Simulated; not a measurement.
# Point defect: O on a N site in GaN

These are results of DFT PBE, scalar-relativistic, plane waves, PAW, not measurements. (420 eV cutoff, 3×3×3 k-mesh, Gaussian smearing of 0.01 eV, collinear spin in charge 0 alone)

Host crystal, relaxed:

```yaml
crystal:
  lattice:
    - [3.21837, 0.00000, 0.00000]
    - [-1.60919, 2.78719, 0.00000]
    - [0.00000, 0.00000, 5.24317]
  atoms:
    - { symbol: Ga, position: [0.66667, 0.33333, 0.49913] }
    - { symbol: Ga, position: [0.33333, 0.66667, 0.99913] }
    - { symbol: N, position: [0.66667, 0.33333, 0.87587] }
    - { symbol: N, position: [0.33333, 0.66667, 0.37587] }
```

Supercell of 16 atoms, rows in host cell vectors: 0 0 1; 2 2 0; -2 0 0. Atoms relax at the host's cell from a start displaced at random by 0.06 Å near the defect, so other minima may exist. The cell is small, so energies carry finite-size errors of tenths of an eV. The host's Kohn–Sham gap is 1.71 eV. Atoms are taken from and returned to the elements' standard states. Charged cells are corrected for image charges with the computed static dielectric tensor (mean 10.9) and aligned with the host's potential at far atoms (alignment terms reach 0.05 eV; the program doubts the alignment in some charges, where it is up to 0.05 eV). No band-filling term is added, and the Fermi level counts from the host's valence band top.

Defect: O on a N site set at (0.667, 0.333, 0.876) of the host cell. Before relaxation its nearest neighbours are 3 Ga at 1.97 Å, 1 Ga at 1.98 Å.

| charge | E_f at the valence band top (eV) | over the neutral state (eV) | moment (μB) | largest move (Å) | atoms near the site |
| --- | --- | --- | --- | --- | --- |
| +1 | -3.27 | -2.55 | 0.00 | 0.09 | 3 Ga at 2.04 Å, 1 Ga at 2.06 Å |
| 0 | -0.72 | 0.00 | 0.33 | 0.10 | 1 Ga at 2.02 Å, 3 Ga at 2.03 Å |

Among the charges computed the stable one is +1 at the valence band top and stays so across the gap. In charge 0 the extra carrier would gain by moving to a band edge of the host, so it isn't bound in the gap. In charge 0 the cell has partly filled bands: a level of the defect may be part filled, the carrier may sit in the host's bands, or levels may cross between the k points, so transitions that involve it are doubtful. Fractional moments come from partly filled bands of the small cell.

Cost: 3 runs of about 16 core-minutes in all, on AMD EPYC (Zen 3) (shared hosts).